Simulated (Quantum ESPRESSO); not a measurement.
# ZnF2 (P4_2/mnm) in Quantum ESPRESSO: equation of state

Aim: energy against volume of ZnF2 in PBE, for its equilibrium volume and stiffness.

All numbers are computed with Quantum ESPRESSO 7.5; they aren't measurements. Logs are shortened: lines on timing, memory, paths and dates and some standing lists are left out, and cuts for length are marked.

## Step 1: Starting point

The structure is tetragonal, space group P4_2/mnm (No. 136). Conventional cell: a = 4.705 Å, b = 4.705 Å, c = 3.134 Å, α = 90.00°, β = 90.00°, γ = 90.00°. Around Zn (site symmetry mmm) lie 6 F at 2.01 to 2.05 Å. Around F (site symmetry m2m) lie 3 Zn at 2.01 to 2.05 Å.

## Step 2: Single point, PBE, 10.87 Å³/atom

File pw.in:

```
&CONTROL
  calculation = 'scf'
  prefix = 'pwscf'
  outdir = './tmp'
  pseudo_dir = './pseudo'
  tstress = .true.
  disk_io = 'nowf'
/
&SYSTEM
  ibrav = 0
  nat = 6
  ntyp = 2
  ecutwfc = 55
  ecutrho = 440
  nbnd = 45
  occupations = 'smearing'
  smearing = 'fd'
  degauss = 0.00367493
/
&ELECTRONS
  conv_thr = 1.2d-09
  electron_maxstep = 120
  mixing_beta = 0.5
/
ATOMIC_SPECIES
Zn    65.3800 Zn_pbe_v1.uspp.F.UPF
F     18.9984 f_pbe_v1.4.uspp.F.UPF
CELL_PARAMETERS angstrom
   4.6087567243    0.0000000000    0.0000000000
   0.0000000000    4.6087567243    0.0000000000
   0.0000000000    0.0000000000    3.0698269475
ATOMIC_POSITIONS crystal
Zn     0.5000000000    0.5000000000    0.5000000000
Zn     0.0000000000    0.0000000000    0.0000000000
F      0.8024000000    0.1976000000    0.5000000000
F      0.6976000000    0.6976000000    0.0000000000
F      0.1976000000    0.8024000000    0.5000000000
F      0.3024000000    0.3024000000    0.0000000000
K_POINTS automatic
6 6 9 0 0 0
```

Potentials or basis: SSSP 1.3 efficiency PBE.

Launch:

```sh
$ OMP_NUM_THREADS=1 mpirun -n 2 pw.x -nk 2 -in pw.in > pw.out
```

pw.out:

```text
This program is part of the open-source Quantum ESPRESSO suite
     for quantum simulation of materials; please cite
[... 13 lines left out ...]
     --------------------
     sticks:   dense  smooth     PW     G-vecs:    dense   smooth      PW
     Sum        2661    1321    401                68571    24267    4015

     Using Slab Decomposition

     bravais-lattice index     =            0
     lattice parameter (alat)  =       8.7093  a.u.
     unit-cell volume          =     440.0257 (a.u.)^3
     number of atoms/cell      =            6
     number of atomic types    =            2
     number of electrons       =        68.00
     number of Kohn-Sham states=           45
     kinetic-energy cutoff     =      55.0000  Ry
     charge density cutoff     =     440.0000  Ry
     scf convergence threshold =      1.2E-09
     mixing beta               =       0.5000
     number of iterations used =            8  plain     mixing
     Exchange-correlation=  SLA  PW   PBX  PBC
                           (   1   4   3   4   0   0   0)

     celldm(1)=   8.709288  celldm(2)=   0.000000  celldm(3)=   0.000000
     celldm(4)=   0.000000  celldm(5)=   0.000000  celldm(6)=   0.000000

     crystal axes: (cart. coord. in units of alat)
               a(1) = (   1.000000   0.000000   0.000000 )
               a(2) = (   0.000000   1.000000   0.000000 )
               a(3) = (   0.000000   0.000000   0.666086 )

     reciprocal axes: (cart. coord. in units 2 pi/alat)
               b(1) = (  1.000000  0.000000  0.000000 )
               b(2) = (  0.000000  1.000000  0.000000 )
               b(3) = (  0.000000  0.000000  1.501308 )

     PseudoPot. # 1 for Zn read from file:
     Zn_pbe_v1.uspp.F.UPF
     Pseudo is Ultrasoft, Zval = 20.0
     Generated by new atomic code, or converted to UPF format
     Using radial grid of  943 points,  6 beta functions with:
                l(1) =   0
                l(2) =   0
                l(3) =   1
                l(4) =   1
                l(5) =   2
                l(6) =   2
     Q(r) pseudized with  8 coefficients,  rinner =    1.100   1.100   1.100
                                                       1.100   1.100

     PseudoPot. # 2 for F  read from file:
     f_pbe_v1.4.uspp.F.UPF
     Pseudo is Ultrasoft, Zval =  7.0
     Generated by new atomic code, or converted to UPF format
     Using radial grid of  799 points,  4 beta functions with:
                l(1) =   0
                l(2) =   0
                l(3) =   1
                l(4) =   1
     Q(r) pseudized with  8 coefficients,  rinner =    0.950   0.950   0.950

     atomic species   valence    mass     pseudopotential
     Zn               20.00    65.38000     Zn( 1.00)
     F                 7.00    18.99840     F ( 1.00)

     16 Sym. Ops., with inversion, found ( 8 have fractional translation)

   Cartesian axes

     site n.     atom                  positions (alat units)
         1        Zn     tau(   1) = (   0.5000000   0.5000000   0.3330428  )
         2        Zn     tau(   2) = (   0.0000000   0.0000000   0.0000000  )
         3        F      tau(   3) = (   0.8024000   0.1976000   0.3330428  )
         4        F      tau(   4) = (   0.6976000   0.6976000   0.0000000  )
         5        F      tau(   5) = (   0.1976000   0.8024000   0.3330428  )
         6        F      tau(   6) = (   0.3024000   0.3024000   0.0000000  )

     number of k points=    50  Fermi-Dirac smearing, width (Ry)=  0.0037
                       cart. coord. in units 2pi/alat
        k(    1) = (   0.0000000   0.0000000   0.0000000), wk =   0.0061728
        k(    2) = (   0.0000000   0.0000000   0.1668120), wk =   0.0123457
        k(    3) = (   0.0000000   0.0000000   0.3336241), wk =   0.0123457
        k(    4) = (   0.0000000   0.0000000   0.5004361), wk =   0.0123457
        k(    5) = (   0.0000000   0.0000000   0.6672481), wk =   0.0123457
        k(    6) = (   0.0000000   0.1666667   0.0000000), wk =   0.0246914
[... 42 lines left out ...]
        k(   49) = (  -0.5000000  -0.5000000   0.5004361), wk =   0.0123457
        k(   50) = (  -0.5000000  -0.5000000   0.6672481), wk =   0.0123457

     Dense  grid:    68571 G-vectors     FFT dimensions: (  60,  60,  40)

     Smooth grid:    24267 G-vectors     FFT dimensions: (  48,  48,  30)

     Initial potential from superposition of free atoms

     starting charge      67.9997, renormalised to      68.0000
     Starting wfcs are   42 randomized atomic wfcs +    3 random wfcs

     Self-consistent Calculation

     iteration #  1     ecut=    55.00 Ry     beta= 0.50
     Davidson diagonalization with overlap
     ethr =  1.00E-02,  avg # of iterations =  5.0

     Threshold (ethr) on eigenvalues was too large:
     Diagonalizing with lowered threshold

     Davidson diagonalization with overlap
     ethr =  9.08E-04,  avg # of iterations =  1.0

     total energy              =   -1117.74891934 Ry
     estimated scf accuracy    <       0.61988183 Ry

     iteration #  2     ecut=    55.00 Ry     beta= 0.50
     Davidson diagonalization with overlap
     ethr =  9.12E-04,  avg # of iterations =  2.1

     total energy              =   -1117.91304027 Ry
     estimated scf accuracy    <       0.11015593 Ry

     iteration #  3     ecut=    55.00 Ry     beta= 0.50
     Davidson diagonalization with overlap
     ethr =  1.62E-04,  avg # of iterations =  2.2

     total energy              =   -1117.93269141 Ry
     estimated scf accuracy    <       0.00622907 Ry

     iteration #  4     ecut=    55.00 Ry     beta= 0.50
     Davidson diagonalization with overlap
     ethr =  9.16E-06,  avg # of iterations =  2.9

     total energy              =   -1117.93331556 Ry
     estimated scf accuracy    <       0.00115092 Ry

     iteration #  5     ecut=    55.00 Ry     beta= 0.50
     Davidson diagonalization with overlap
     ethr =  1.69E-06,  avg # of iterations =  2.4

     total energy              =   -1117.93343091 Ry
     estimated scf accuracy    <       0.00001501 Ry

     iteration #  6     ecut=    55.00 Ry     beta= 0.50
     Davidson diagonalization with overlap
     ethr =  2.21E-08,  avg # of iterations =  2.0

     total energy              =   -1117.93343365 Ry
     estimated scf accuracy    <       0.00000151 Ry

     iteration #  7     ecut=    55.00 Ry     beta= 0.50
     Davidson diagonalization with overlap
     ethr =  2.22E-09,  avg # of iterations =  2.0

     total energy              =   -1117.93343401 Ry
     estimated scf accuracy    <       0.00000008 Ry

     iteration #  8     ecut=    55.00 Ry     beta= 0.50
     Davidson diagonalization with overlap
     ethr =  1.15E-10,  avg # of iterations =  2.0

     End of self-consistent calculation

          k = 0.0000 0.0000 0.0000 (  3001 PWs)   bands (ev):

  -116.2087-116.2087 -70.4478 -70.4478 -70.4300 -70.4299 -70.4153 -70.4153
   -16.5421 -15.6474 -15.6474 -15.5957  -0.9429   0.0383   0.8581   0.9111
     0.9111   2.0295   2.0295   2.2036   2.6444   2.7278   2.7610   2.7610
     2.8011   3.2924   3.5044   4.0197   4.0197   4.1099   4.4001   5.4643
     5.4643   5.9035   9.5742  15.6447  15.6447  15.7380  19.5456  19.5538
    20.9385  21.4194  21.4194  21.6700  24.4671

          k = 0.0000 0.0000 0.1668 (  3013 PWs)   bands (ev):

  -116.2087-116.2086 -70.4478 -70.4478 -70.4304 -70.4303 -70.4152 -70.4152
   -16.4947 -15.6410 -15.6410 -15.6013  -0.8382   0.0807   0.8688   0.8688
     0.9404   1.8575   2.1537   2.1537   2.5128   2.6583   2.6583   2.7284
     2.8053   3.3171   3.5291   4.0622   4.0622   4.0924   4.3363   5.3020
     5.3020   5.8027  10.0211  15.8143  16.0069  16.0069  19.5035  19.5904
    20.6216  21.3681  21.4257  21.4257  24.6060

          k = 0.0000 0.0000 0.3336 (  3054 PWs)   bands (ev):

  -116.2086-116.2086 -70.4477 -70.4477 -70.4315 -70.4313 -70.4152 -70.4152
   -16.3630 -15.6263 -15.6247 -15.6247  -0.5468   0.1871   0.8334   0.8334
     1.1765   1.2749   2.0124   2.3748   2.3748   2.4187   2.4187   2.7093
     2.8011   3.1138   3.8736   4.0431   4.1385   4.1385   4.1715   4.9631
     4.9631   5.5053  11.1199  15.9240  16.9387  16.9387  19.1505  19.7384
    19.7847  21.1433  21.4091  21.4091  23.8830

          k = 0.0000 0.0000 0.5004 (  3038 PWs)   bands (ev):

  -116.2086-116.2086 -70.4476 -70.4476 -70.4325 -70.4324 -70.4151 -70.4151
   -16.1769 -15.6895 -15.6062 -15.6062  -0.1418   0.2984   0.8040   0.9171
     0.9171   1.3608   1.5336   1.9875   1.9875   2.6049   2.6244   2.6244
     2.8070   3.0279   3.9738   3.9903   4.1417   4.1990   4.1990   4.6949
     4.6949   5.0845  12.4986  15.7878  18.1085  18.1085  18.5577  18.8075
    20.0285  21.2493  21.2493  21.5410  22.3937

          k = 0.0000 0.0000 0.6672 (  3042 PWs)   bands (ev):

  -116.2085-116.2085 -70.4475 -70.4475 -70.4332 -70.4332 -70.4151 -70.4151
   -15.9781 -15.8073 -15.5940 -15.5940   0.2344   0.3443   0.6067   0.8461
     1.1568   1.1568   1.5504   1.5504   1.9527   2.3439   2.7171   2.7171
     2.8529   2.9418   3.8971   3.9097   4.2718   4.2718   4.3777   4.5518
     4.5518   4.6782  13.9059  15.1054  18.1678  18.2029  19.1131  19.1131
    20.5206  20.8603  20.8603  21.2862  22.3761
[... 327 lines left out ...]
  -116.2087-116.2087 -70.4478 -70.4478 -70.4304 -70.4304 -70.4153 -70.4153
   -16.0494 -16.0494 -15.6589 -15.6589  -0.2907  -0.2907   0.7927   0.7927
     1.8751   1.8751   2.1255   2.1255   2.2233   2.2233   2.6853   2.6853
     3.1161   3.1161   3.3785   3.3785   4.3284   4.3284   4.6518   4.6518
     5.3284   5.3284  13.1728  13.1728  15.8397  15.8397  20.2394  20.2394
    21.7562  21.7562  22.2215  22.2216  24.7644

          k = 0.3333-0.5000 0.3336 (  3020 PWs)   bands (ev):

  -116.2086-116.2086 -70.4477 -70.4477 -70.4313 -70.4313 -70.4152 -70.4152
   -15.9815 -15.9815 -15.6488 -15.6488  -0.1686  -0.1686   0.6532   0.6532
     1.5545   1.5545   2.1034   2.1034   2.2019   2.2019   2.6221   2.6221
     3.0895   3.0895   3.5294   3.5294   4.2688   4.2688   4.7176   4.7176
     5.2163   5.2163  13.6333  13.6333  16.3819  16.3819  19.5673  19.5673
    20.9638  20.9638  22.1430  22.1430  24.7443

          k = 0.3333-0.5000 0.5004 (  3040 PWs)   bands (ev):

  -116.2086-116.2086 -70.4476 -70.4476 -70.4325 -70.4325 -70.4152 -70.4152
   -15.8988 -15.8988 -15.6415 -15.6415  -0.0814  -0.0814   0.5958   0.5958
     1.1610   1.1610   1.8420   1.8420   2.3087   2.3087   2.8319   2.8319
     2.9984   2.9984   3.7012   3.7012   4.1846   4.1846   4.5265   4.5265
     5.2878   5.2878  14.1485  14.1485  16.9377  16.9377  18.8069  18.8069
    20.1760  20.1760  22.3986  22.3987  24.4181

          k = 0.3333-0.5000 0.6672 (  3042 PWs)   bands (ev):

  -116.2085-116.2085 -70.4475 -70.4475 -70.4332 -70.4332 -70.4151 -70.4151
   -15.8391 -15.8391 -15.6416 -15.6416  -0.0992  -0.0992   0.6041   0.6041
     1.0963   1.0963   1.5163   1.5163   2.4135   2.4135   2.8956   2.8956
     3.0082   3.0082   3.8879   3.8879   4.1249   4.1249   4.2970   4.2970
     5.3561   5.3561  14.4870  14.4870  17.1591  17.1591  18.6600  18.6600
    19.4461  19.4461  22.7771  22.7771  24.1423

          k =-0.5000-0.5000 0.0000 (  3052 PWs)   bands (ev):

  -116.2087-116.2087 -70.4479 -70.4479 -70.4300 -70.4300 -70.4153 -70.4153
   -16.0390 -16.0390 -15.7021 -15.7021  -0.4270  -0.4270   0.8798   0.8798
     2.0891   2.0891   2.1017   2.1017   2.6592   2.6592   2.7650   2.7650
     2.8628   2.8628   3.2832   3.2832   4.2623   4.2623   4.4111   4.4111
     5.4460   5.4460  13.3175  13.3175  15.2279  15.2279  20.8125  20.8125
    22.3146  22.3146  23.1309  23.1309  23.2450

          k =-0.5000-0.5000 0.1668 (  3028 PWs)   bands (ev):

  -116.2087-116.2087 -70.4478 -70.4478 -70.4304 -70.4304 -70.4153 -70.4153
   -16.0156 -16.0156 -15.6945 -15.6945  -0.3788  -0.3788   0.7750   0.7750
     2.1251   2.1251   2.2986   2.2986   2.3005   2.3005   2.5975   2.5975
     2.8946   2.8946   3.3688   3.3688   4.3808   4.3808   4.4659   4.4659
     5.3383   5.3383  13.4631  13.4631  15.4592  15.4592  20.7338  20.7338
    21.5310  21.5310  22.3404  22.3404  24.8045

          k =-0.5000-0.5000 0.3336 (  3016 PWs)   bands (ev):

  -116.2086-116.2086 -70.4477 -70.4477 -70.4313 -70.4313 -70.4152 -70.4152
   -15.9557 -15.9557 -15.6752 -15.6752  -0.2671  -0.2671   0.6242   0.6242
     1.6920   1.6920   2.2087   2.2087   2.2214   2.2214   2.7279   2.7279
     2.9042   2.9042   3.5015   3.5015   4.2990   4.2990   4.7681   4.7681
     5.0965   5.0965  13.8111  13.8111  16.0424  16.0424  20.0955  20.0955
    20.3553  20.3553  22.4931  22.4931  26.1640

          k =-0.5000-0.5000 0.5004 (  3060 PWs)   bands (ev):

  -116.2086-116.2086 -70.4476 -70.4476 -70.4325 -70.4325 -70.4152 -70.4152
   -15.8863 -15.8863 -15.6532 -15.6532  -0.1835  -0.1835   0.5775   0.5775
     1.2255   1.2255   1.7933   1.7933   2.3422   2.3422   2.9012   2.9012
     3.0262   3.0262   3.7165   3.7165   4.1946   4.1946   4.8360   4.8360
     4.9530   4.9530  14.1602  14.1602  16.7565  16.7565  19.0835  19.0835
    19.6441  19.6441  22.8403  22.8403  25.5956

          k =-0.5000-0.5000 0.6672 (  3044 PWs)   bands (ev):

  -116.2085-116.2085 -70.4475 -70.4475 -70.4332 -70.4332 -70.4151 -70.4151
   -15.8403 -15.8403 -15.6387 -15.6387  -0.1842  -0.1842   0.6307   0.6307
     1.0350   1.0350   1.4685   1.4685   2.4296   2.4296   2.8943   2.8943
     3.1070   3.1070   4.0360   4.0360   4.1179   4.1179   4.5903   4.5903
     5.0250   5.0250  14.3511  14.3511  17.3769  17.3769  18.5862  18.5862
    18.9520  18.9520  23.2038  23.2038  25.3554

     the Fermi energy is     7.6223 ev

!    total energy              =   -1117.93343402 Ry
     estimated scf accuracy    <          6.6E-10 Ry
     smearing contrib. (-TS)   =      -0.00000000 Ry
     internal energy E=F+TS    =   -1117.93343402 Ry

     The total energy is F=E-TS. E is the sum of the following terms:
     one-electron contribution =    -910.61281041 Ry
     hartree contribution      =     486.74781912 Ry
     xc contribution           =    -122.40188620 Ry
     ewald contribution        =    -571.66655653 Ry

     convergence has been achieved in   8 iterations

     Computing stress (Cartesian axis) and pressure

          total   stress  (Ry/bohr**3)                   (kbar)     P=      154.11
   0.00099455   0.00000000   0.00000000          146.30        0.00        0.00
   0.00000000   0.00099455   0.00000000            0.00      146.30        0.00
   0.00000000   0.00000000   0.00115380            0.00        0.00      169.73

=------------------------------------------------------------------------------=
   JOB DONE.
=------------------------------------------------------------------------------=
```

Run time: 63 s. Hardware: 2 MPI ranks of Intel Xeon Platinum 8259CL at 2.50GHz (Skylake/Cascade Lake), shared host; peak memory 0.48 GiB.

Results:

```
Free energy            : -15210.2592 eV
Pressure               : 15.4 GPa
Band gap on the k mesh : 3.67 eV, direct
```

Caveat: an odd mesh through Γ misses points on the zone boundary, where band edges often lie.

## Step 3: Single point, PBE, 11.10 Å³/atom

Changes to pw.in since step 2:

```diff
@@ -28,5 +28,5 @@
 CELL_PARAMETERS angstrom
-   4.6087567243    0.0000000000    0.0000000000
-   0.0000000000    4.6087567243    0.0000000000
-   0.0000000000    0.0000000000    3.0698269475
+   4.6412138269    0.0000000000    0.0000000000
+   0.0000000000    4.6412138269    0.0000000000
+   0.0000000000    0.0000000000    3.0914461594
 ATOMIC_POSITIONS crystal
```

Potentials or basis: SSSP 1.3 efficiency PBE.

Launch:

```sh
$ OMP_NUM_THREADS=1 mpirun -n 2 pw.x -nk 2 -in pw.in > pw.out
```

Wall time 60 s (2 MPI ranks of Intel Xeon Platinum 8259CL at 2.50GHz (Skylake/Cascade Lake), shared host); peak memory 0.5 GiB.

The run converged. Its results:

| Property | Result |
| --- | --- |
| Free energy | -15210.3785 eV |
| Pressure | 12.0 GPa |
| Band gap on the k mesh | 3.63 eV, direct |

Caveat: an odd mesh through Γ misses points on the zone boundary, where band edges often lie.

(Continued in part 2 of 2.)
